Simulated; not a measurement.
## ZrO2: V on a Zr site

All numbers below come from an electronic-structure code, DFT PBE, scalar-relativistic, plane waves, PAW. (420 eV cutoff, 2×2×2 k-mesh, shifted by half a step, Gaussian smearing of 0.01 eV, collinear spin)

Host crystal, relaxed:

```cif
data_structure
_symmetry_space_group_name_H-M 'P 1'
_symmetry_Int_Tables_number 1
_cell_length_a 3.6174
_cell_length_b 3.6174
_cell_length_c 3.6174
_cell_angle_alpha 60.000
_cell_angle_beta 60.000
_cell_angle_gamma 60.000
_cell_volume 33.47
loop_
_atom_site_label
_atom_site_type_symbol
_atom_site_fract_x
_atom_site_fract_y
_atom_site_fract_z
_atom_site_occupancy
Zr1 Zr 0.00000 0.00000 0.00000 1
O1 O 0.25000 0.25000 0.25000 1
O2 O 0.75000 0.75000 0.75000 1
```

Supercell of 48 atoms, rows in host cell vectors: 1 1 -3; 1 1 1; 1 -3 1. Atoms relax at the host's cell, keeping the symmetry that the supercell leaves at the site. The cell is small, so energies carry finite-size errors of tenths of an eV. The host's Kohn–Sham gap is 3.32 eV. Atoms are taken from and returned to the elements' standard states. Charged cells are corrected for image charges with the computed static dielectric tensor (mean 48.3) and aligned with the host's potential at far atoms (alignment terms reach 0.39 eV; the program doubts the alignment in some charges, where it is up to 0.39 eV). No band-filling term is added, and the Fermi level counts from the host's valence band top.

Starting moments were lost in some runs.

Defect: V on a Zr site set at (0.000, 0.000, 0.000) of the host cell. Before relaxation its nearest neighbours are 8 O at 2.21 Å.

```json
{"charge": "+1", "E_f at the valence band top (eV)": "4.20", "over the neutral state (eV)": "-0.69", "moment (μB)": "0.00", "largest move (Å)": "0.11", "atoms near the site": "8 O at 2.11 Å"}
{"charge": "0", "E_f at the valence band top (eV)": "4.89", "over the neutral state (eV)": "0.00", "moment (μB)": "1.00", "largest move (Å)": "0.07", "atoms near the site": "8 O at 2.14 Å"}
{"charge": "-1", "E_f at the valence band top (eV)": "6.09", "over the neutral state (eV)": "1.19", "moment (μB)": "2.00", "largest move (Å)": "0.04", "atoms near the site": "8 O at 2.19 Å"}
```

Among the charges computed the stable one is +1 at the valence band top, changing to 0 at 0.69 eV, changing to -1 at 1.19 eV. In charge 0 the cell has partly filled bands: a level of the defect may be part filled, the carrier may sit in the host's bands, or levels may cross between the k points, so transitions that involve it are doubtful.

Run times: 7 of the runs behind this took 4.7 s to 1.7 min of wall time each (median 39 s), on 1 to 4 threads of Arm Neoverse V1 or Arm Neoverse V2 (where recorded). Among them: PBE single point, 6.9 s on 4 threads; PBE relaxation (3 runs), 90 s to 1.7 min each on 4 threads. Launch command of the longest: `dft run input.yaml --threads 4 --pin off --max-ram 6144MiB --backend cpu --events-out ev --progress --plain --runs-dir out`. This isn't a like-for-like benchmark. Some machines were shared, and the program was a development build.
